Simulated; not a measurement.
The system is BaAg2SnSe4.

```
Ba Sn Ag Se
1.0
    -3.55770    3.74970    4.16875
     3.55770   -3.74970    4.16875
     3.55770    3.74970   -4.16875
Ba Sn Ag Se
1 1 2 4
Direct
  0.00000 0.00000 0.00000
  0.50000 0.50000 0.00000
  0.30731 0.80731 0.50000
  0.69269 0.19269 0.50000
  0.86790 0.46687 0.99073
  0.47614 0.87717 0.00927
  0.13210 0.12283 0.59897
  0.52386 0.53313 0.40103
```

- Program: an electronic-structure code
- Task: single point
- Functional: PBE
- Potentials or basis: built-in PAW
- Cutoff: 420 eV (not typed: the program's choice for these potentials)
- k mesh: 5 × 5 × 5
- Occupations: fermi-dirac, width 0.05 eV
- Spin: no spin polarisation

On this cell: pressure 2.5 GPa; largest force 0.414 eV/Å; band gap on the k mesh 0.18 eV, indirect (least direct gap 0.83 eV).

The same run follows on a disturbed copy (atoms moved at random, drawn with an rms of 0.05 Å):

```
Ba Sn Ag Se
1.0
    -3.55770    3.74970    4.16875
     3.55770   -3.74970    4.16875
     3.55770    3.74970   -4.16875
Ba Sn Ag Se
1 1 2 4
Cartesian
  0.0173 0.0776 -0.0068
  0.0080 -0.0332 4.1503
  3.5558 -0.0310 2.5778
  0.0290 3.7357 1.5811
  2.1517 5.1950 1.4371
  1.4842 -1.5084 5.5801
  2.1321 2.2649 -1.4206
  1.4456 1.5014 2.7357
```

Task: What changes?

Result: The energy moves by +4.7 meV/atom; pressure 2.4 GPa; largest force 0.837 eV/Å; band gap on the k mesh 0.20 eV, indirect (least direct gap 0.85 eV).

Forces on the atoms (eV/Å):
```
Ba   0.055 -0.252  0.019
Sn   0.413  0.228  0.185
Ag  -0.070  0.109  0.064
Ag  -0.051  0.029 -0.072
Se  -0.350  0.378  0.264
Se   0.104 -0.082  0.276
Se  -0.414 -0.439 -0.579
Se   0.313  0.029 -0.157
```

Stress tensor (GPa, compression positive):
```
2.48 0.21 0.23
0.21 2.27 0.34
0.23 0.34 2.52
```

Caveats: odd divisions of the mesh miss points on the zone boundary, where band edges often lie, so the gap on the mesh can be too wide; spin-orbit coupling is left out, which moves the levels of the heavy elements.

A k mesh can miss the band edges.

Run times: of two timed runs behind this (PBE single point; inputs of 8 atoms), the shorter took 11 s of wall time and the longer 26 s, on 4 threads of Arm Neoverse V1. Launch command: `dft run input.yaml --threads 4 --pin off --max-ram 11264MiB --backend cpu --events-out ev --progress --plain --runs-dir out`. The hosts were shared with other jobs. The program was a development build.
